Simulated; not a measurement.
**Relaxing V₃S**

Computed with DFT PBE, scalar-relativistic, plane waves, PAW. Cutoff 420 eV, Γ-centred k mesh, Gaussian smearing, no spin polarisation in the final step.

This is the end of a relaxation of cell and atoms.

```
CELL_PARAMETERS angstrom
9.32189 0.00000 0.00000
0.00000 9.32189 0.00000
0.00000 0.00000 4.64293
ATOMIC_POSITIONS crystal
V 0.08995 0.58995 0.50000
V 0.41005 0.91005 0.00000
V 0.79746 0.29746 0.00000
V 0.70254 0.20254 0.50000
V 0.00000 0.85307 0.75000
V 0.00000 0.14693 0.75000
V 0.58995 0.91005 0.50000
V 0.91005 0.58995 0.00000
V 0.79746 0.70254 0.50000
V 0.29746 0.79746 0.50000
V 0.50000 0.35307 0.75000
V 0.58995 0.08995 0.00000
V 0.50000 0.64693 0.75000
V 0.91005 0.41005 0.50000
V 0.14693 0.00000 0.25000
V 0.41005 0.08995 0.50000
V 0.29746 0.20254 0.00000
V 0.08995 0.41005 0.00000
V 0.35307 0.50000 0.25000
V 0.85307 0.00000 0.25000
V 0.20254 0.70254 0.00000
V 0.70254 0.79746 0.00000
V 0.64693 0.50000 0.25000
V 0.20254 0.29746 0.50000
S 0.00000 0.20940 0.25000
S 0.00000 0.79060 0.25000
S 0.50000 0.70940 0.25000
S 0.50000 0.29060 0.25000
S 0.29060 0.50000 0.75000
S 0.20940 0.00000 0.75000
S 0.70940 0.50000 0.75000
S 0.79060 0.00000 0.75000
```

The zero of energy is the elements' standard structures at the same level; no fitted shifts are applied.

Question: What space group does it have?

Answer: P4_2/nbc (No. 133). Conventional cell: a = 9.322 Å, c = 4.643 Å. V on Wyckoff site j (8 atoms of the primitive cell) is coordinated by 2 S at 2.36 Å, 1 V at 2.37 Å and 11 V at 2.74–2.92 Å; V on Wyckoff site j (8 atoms of the primitive cell) is coordinated by 2 S at 2.36 Å, 7 V at 2.62–2.76 Å, 4 V at 2.92–3.05 Å and 2 S at 3.01 Å; around V on Wyckoff site h (8 atoms of the primitive cell) lie 4 S at 2.38–2.39 Å, 5 V at 2.62–2.84 Å and 6 V at 3.02–3.05 Å; S has 8 V at 2.36–2.39 Å.

Question: What is its formation energy per atom?

Answer: -0.56 eV/atom.

Question: Is it a metal?

Answer: Yes, bands cross the Fermi level on the 4×4×8 mesh.

The final run used a 4×4×8 mesh on its 32-atom cell and 0.10 eV smearing. For metals, differences of a few meV/atom aren't resolved.

Cost: 2 runs of about 13 core-minutes in all, on Intel Xeon 6975P-C (Granite Rapids) (shared hosts).